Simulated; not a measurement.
# ScCu (Pm-3m): electronic heat capacity and spin susceptibility from the density of states

Theory: DFT PBE, scalar-relativistic, plane waves, PAW.

Plane waves to 420 eV, a k mesh through Γ of 14×14×14 on the computed 2-atom cell and Gaussian smearing (0.10 eV); no spin polarisation.

Relaxed cell: Pm-3m, a = 3.259 Å, b = 3.259 Å, c = 3.259 Å, α = 90.00°, β = 90.00°, γ = 90.00°, 2 atoms in the primitive cell. Whether it is the stable form of this composition wasn't checked.

The density of states at the Fermi level is 1.311 states/eV in the cell of 2 atoms (1 formula unit; both spins, tetrahedra on a 21×21×21 mesh).

Task: What Sommerfeld coefficient and Pauli susceptibility does this give?

Result: Per formula unit N(E_F) = 1.311 states/eV. γ = (π²/3) k_B² N(E_F) N_A = 2.357 mJ/(mol K²) per state/eV, so γ = 3.1 mJ/(mol K²), a mole of formula units. χ_P = μ_B² N(E_F) N_A = 3.23×10⁻⁵ emu/mol per state/eV gives 4.2×10⁻⁵ emu/mol. This is the bare band result: a measured γ of the same phase is as a rule larger by a factor 1 + λ from phonons and spin fluctuations, the spin part of χ is larger by the Stoner factor, and a measured χ also holds orbital and core terms. N(E_F) at one energy is sensitive to the mesh where the density of states has sharp peaks.

Cost: 1 run of about 0.37 core-minutes, on Arm Neoverse V1 (shared hosts).